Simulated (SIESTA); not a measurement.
Crystal: TiS2.

```xyz
3
Lattice="3.4120 0.0000 0.0000 -1.7060 2.9549 0.0000 0.0000 0.0000 5.6950" Properties=species:S:1:pos:R:3 pbc="T T T"
Ti    0.0000    0.0000    0.0000
S     1.7060    0.9850    4.2713
S     0.0000    1.9699    1.4238
```

Base run:

```yaml
Program: SIESTA 5.4.2
Functional: BLYP
Potentials_or_basis: PseudoDojo 0.4 standard (PBE files)
Basis: DZP (energy shift 0.003 Ry; two zetas on semicore shells)
Grid_cutoff: 800 Ry
Energy_shift: 0.003 Ry
k_mesh: 9 × 9 × 5
Occupations: fermi-dirac, width 0.05 eV
Spin: no spin polarisation
```

Its results: band gap on the k mesh none (metal or under the smearing width); pressure 6.0 GPa; largest force 0.247 eV/Å.

Question: After a change of settings the same cell gave: band gap on the k mesh none (metal or under the smearing width); pressure 1.1 GPa; largest force 0.105 eV/Å. Which change was it?
A. functional from BLYP to PBE; k mesh from 9 × 9 × 5 to 7 × 7 × 4
B. functional from BLYP to PBEsol; potentials or basis from PseudoDojo 0.4 standard (PBE files) to PseudoDojo 0.4 standard (PBEsol files)
C. functional from BLYP to vdW-DF-cx
D. functional from BLYP to AM05; potentials or basis from PseudoDojo 0.4 standard (PBE files) to PseudoDojo 0.4 standard (PBEsol files)

Answer: A.

Caveats: the basis of atomic orbitals isn't converged, which shifts pressures, moduli and gaps; the potentials were made for another functional, which shifts forces and pressure (some runs); the cell is metallic, so the lowest bands form no isolated group (some runs).

Run times: 6 timed runs behind this (inputs of 3 atoms) took 67 s to 4.2 min of wall time each (median 2.2 min), on one thread of Arm Neoverse V2 or Intel Xeon at 2.5 GHz (Skylake/Cascade Lake). Among them: AM05 band structure, 2.2 min; PBEsol band structure, 2.2 min; BLYP band structure, 2.2 min; vdW-DF-cx band structure, 4.2 min. The times give a sense of scale, and aren't a controlled comparison. The hosts were shared with other jobs, which can slow a run.
